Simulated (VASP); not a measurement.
The system is HfTe2.

```
Hf Te
1.0
     3.99240    0.00000    0.00000
    -1.99620    3.45752    0.00000
     0.00000    0.00000    7.03236
Hf Te
1 2
Direct
  0.00000 0.00000 0.00000
  0.33333 0.66667 0.24730
  0.66667 0.33333 0.75270
```

The cell is a database's computed one.

* Program: VASP 6.6.1
* Task: relaxation of cell and atoms
* Functional: PBE
* Dispersion: D3(BJ)
* Potentials or basis: VASP PAW PBE potentials, release 64 (Hf_pv, Te)
* Cutoff: 600 eV
* k mesh: 12 × 12 × 5
* Occupations: methfessel-paxton, width 0.1 eV
* Spin: no spin polarisation

At the start: pressure -1.5 GPa; volume 32.36 Å³/atom.

Question: Where does the relaxation end?

Answer: Over 17 steps the energy falls by 33.2 meV/atom and the volume is 28.53 Å³/atom (-11.8 %); space group P-3m1 (No. 164, to 0.05 Å).

Step by step:
```
step  energy change (eV)  largest force (eV/Å)  pressure (GPa)  volume (Å³)
   1              0.0000                0.1907           -1.47        97.07
   2             -0.0191                0.5552            0.79        92.96
   3             -0.0196                0.5019            0.46        93.52
   4             -0.0412                0.3516            0.20        92.24
   5             -0.0538                0.0479           -0.22        89.99
   6             -0.0544                0.1142           -0.15        90.44
   7             -0.0661                0.1179           -0.08        89.49
   8             -0.0918                0.1188            0.28        86.65
   9             -0.0410                0.0604            2.24        80.88
  10             -0.0951                0.1777            0.75        85.58
  11             -0.0959                0.1552            0.99        84.53
  12             -0.0969                0.1116           -0.22        85.07
  13             -0.0985                0.0043            0.31        84.83
  14             -0.0992                0.0069            0.16        85.14
  15             -0.0995                0.0230           -0.03        85.57
  16             -0.0995                0.0235           -0.04        85.58
  17             -0.0995                0.0067            0.03        85.60
```

Final structure:
```yaml
crystal:
  lattice:
    - [3.88329, 0.00000, 0.00000]
    - [-1.94165, 3.36303, 0.00000]
    - [0.00000, 0.00000, 6.55491]
  atoms:
    - { symbol: Hf, position: [0.00000, 0.00000, 0.00000] }
    - { symbol: Te, position: [0.33333, 0.66667, 0.27336] }
    - { symbol: Te, position: [0.66667, 0.33333, 0.72664] }
```

Run time: the PBE+D3(BJ) cell relaxation behind this (3 atoms in its input) needed 11 min (wall time) on one MPI rank of Intel Xeon Platinum 8488C (Sapphire Rapids). Command: `mpirun -np 1 vasp_std > vasp.out`. The host was shared with other jobs.
